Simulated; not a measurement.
A run of the program is set up as follows.

input.yaml

```yaml
crystal:
  lattice:
    - [-1.443, 1.443, 1.443]
    - [1.443, -1.443, 1.443]
    - [1.443, 1.443, -1.443]
  atoms:
    - { symbol: Fe, position: [0.0, 0.0, 0.0], spin: 3.0 }
hamiltonian:
  xc: pbe
  pseudopotentials: { kind: paw }
magnetization:
  spin_polarized: true
kpoints:
  mp_grid: { grid: [13, 13, 13] }
scf:
  occupations: { method: fermi_dirac, width: 0.05 }
output:
  forces: true
  stress: true
  eigenvalues: true
relax:
  f_tol: 0.01
  max_steps: 40
  cell: { stress_tol: 0.05, p_target: 30.0 }
```

Potentials or basis: built-in PAW.

Run with:

```sh
$ dft run input.yaml --threads 2 --pin off --max-ram 5632MiB --backend cpu --events-out ev --progress --plain --runs-dir out
```

Task: Predict the site moments.

Result: Fe +2.02 μB.

Task: Estimate the band gap on the k mesh.

Result: None (metal or under the smearing width).

Task: Estimate the net moment.

Result: 1.99 μB per cell.

Step by step:
| step | energy change (eV) | largest force (eV/Å) | volume (Å³) |
| --- | --- | --- | --- |
| 1 | 0.0000 | 0.0000 | 12.02 |
| 2 | 0.0360 | 0.0000 | 10.35 |
| 3 | 0.0961 | 0.0000 | 10.00 |
| 4 | 0.0748 | 0.0000 | 10.11 |
| 5 | 0.0756 | 0.0000 | 10.10 |
| 6 | 0.0772 | 0.0000 | 10.10 |
| 7 | 0.0766 | 0.0000 | 10.11 |
| 8 | 0.0766 | 0.0000 | 10.11 |

Caveat: the volume moved by over 15 %; the plane-wave basis is chosen anew once the cell has moved, so the energies of steps on either side of that aren't comparable.

Time and hardware: the PBE cell relaxation behind this needed 3.7 s of wall time on 2 threads of AMD EPYC 9R45 (Zen 5), with a peak memory of 0.33 GiB. The host was shared, so the time is rough. The program was a development build.
